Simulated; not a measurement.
# H4NF: Quadrupolar parameters

The cell is a computed structure from the Materials Project (it need not be an observed phase), taken as it stands.

```
H N F
1.0
     4.40767    0.00000    0.00000
    -2.20383    3.81715    0.00000
     0.00000    0.00000    7.13632
H N F
8 2 2
Direct
  0.53788 0.07575 0.92307
  0.53788 0.46212 0.92307
  0.33333 0.66667 0.22863
  0.66667 0.33333 0.72863
  0.46212 0.53788 0.42307
  0.92425 0.46212 0.92307
  0.46212 0.92425 0.42307
  0.07575 0.53788 0.42307
  0.33333 0.66667 0.37471
  0.66667 0.33333 0.87471
  0.33333 0.66667 0.99764
  0.66667 0.33333 0.49764
```

Atom numbers follow the list; atoms alike are taken as one site, whose name carries the number of the first.

All values are calculated (DFT, PBE, plane waves and PAW (field gradients read without the response of the frozen cores, which leaves them typically 4 to 6 % off), scalar-relativistic, 420 eV cutoff, Γ-centred 6×6×4 k-points, Fermi–Dirac smearing 0.02 eV), not measured.

C_Q = eQV_zz/h, which is 24.18 MHz for Q = 1 b and V_zz = 10²¹ V/m²; η = (V_xx − V_yy)/V_zz. Directions are in the Cartesian axes of the cell vectors above, for the atom listed; none is given where the gradient is under 0.02 or η is above 0.95.

| site | first atom | first shell | V_zz (10²¹ V/m²) | η | direction of V_zz (x, y, z) |
| --- | --- | --- | --- | --- | --- |
| H1 | 1 | 1 N at 1.04 Å; also 1 F at 1.65 Å | 2.47 | 0.00 | 0.00 0.94 -0.33 |
| H3 | 3 | 1 N at 1.04 Å; also 1 F at 1.65 Å | 2.46 | 0.00 | 0.00 0.00 1.00 |
| N | 9 | 4 H at 1.04 Å | -0.015 | 0.00 | – |
| F | 11 | 4 N at 2.69 Å; also 4 H at 1.65 Å | -0.057 | 0.00 | 0.00 0.00 1.00 |

An axis of threefold or higher order runs through H3, N and F, so V_zz lies along it and η is zero. At H1 V_zz points along its bond to N (within 1°).

The largest force is 0.3 eV/Å, so the atoms aren't at the calculated equilibrium and relaxing them would move these values. The lattice is static: at room temperature ammonium may turn and average the couplings of its hydrogen.

The run behind this (12 atoms in its input) took 4.5 s of wall time on one thread of Intel Xeon 6975P-C (Granite Rapids), with a peak memory of 0.36 GiB. Command: `dft run input.yaml --threads 1 --pin off --max-ram 3072MiB --backend cpu --events-out ev --progress --plain --runs-dir out`. The host was shared, so the time is rough. The program was a development build.
